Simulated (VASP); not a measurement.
Runs of VASP 6.6.1 on NdTe. Symmetry: Fm-3m, No. 225, cubic system. Conventional cell: a = 6.262 Å, b = 6.262 Å, c = 6.262 Å, α = 90.00°, β = 90.00°, γ = 90.00°. Nd (site symmetry m-3m) has 6 Te at 3.13 Å as nearest neighbours. Te (site symmetry m-3m) has 6 Nd at 3.13 Å as nearest neighbours. 

| level | potentials or basis | k mesh | smearing | gap on the mesh (eV) | pressure (GPa) | moment (μB) | relaxed volume (Å³/atom) |
| --- | --- | --- | --- | --- | --- | --- | --- |
| PBE | VASP PAW PBE potentials, release 64 (Nd, Te) | 5 × 5 × 5 | fermi-dirac 0.05 eV | none | 0.0 | 3.82 | (c) |
| r2SCAN | VASP PAW PBE potentials, release 64 (Nd, Te) | 7 × 7 × 7 | gaussian 0.05 eV | none | 0.1 | 3.72 | 33.39 |
| PBE | VASP PAW PBE potentials, release 64 (Nd_3, Te), 4f in core | 5 × 5 × 5 | fermi-dirac 0.05 eV | none | 0.0 | (a) | 32.22 |
| TPSS | VASP PAW PBE potentials, release 64 (Nd, Te) | 7 × 7 × 7 | gaussian 0.05 eV | none | 0.0 | 3.70 | 32.99 |
| r2SCAN+D3(BJ) | VASP PAW PBE potentials, release 64 (Nd, Te) | 7 × 7 × 7 | gaussian 0.05 eV | none | 0.0 | (b) | 32.69 |

Alike in all rows: task relaxation of cell and atoms; spin collinear, ferromagnetic start; cell relaxed; cutoff (eV) 600.

Fill in the values left out.

(a) 0.00; (b) 3.71; (c) 33.65.

Caveats: the magnetic or orbital state may not be the lowest; spin-orbit coupling is left out, which moves the levels of the heavy elements; without U or exact exchange the f levels are misplaced, which can close gaps and shift moments and volumes (some runs); the PAW data sets were made with another functional, which shifts forces and pressure a little (some runs); the 4f electrons are frozen in the core as for a trivalent ion, so they carry no moment and show no levels (some runs); pairwise dispersion overbinds metals, which lowers pressure and volume (some runs).

A k mesh can miss the band edges, and the runs leave out spin-orbit coupling on Nd, Te.

A gap of «none» marks a metal or a gap under the smearing width.

The runs don't all hold the same shells in valence.

Wall time of the runs with 2 atoms in the input: PBE cell relaxation (2 runs), 2 to 11 min each; r2SCAN cell relaxation, 21 min; TPSS cell relaxation, 24 min; r2SCAN+D3(BJ) cell relaxation, 37 min. They ran on one MPI rank of Intel Xeon Platinum 8175M (Skylake/Cascade Lake). Launch command: `mpirun -np 1 vasp_std > vasp.out`. Each time covers all that its run computed. The hosts were shared, so the times are rough.
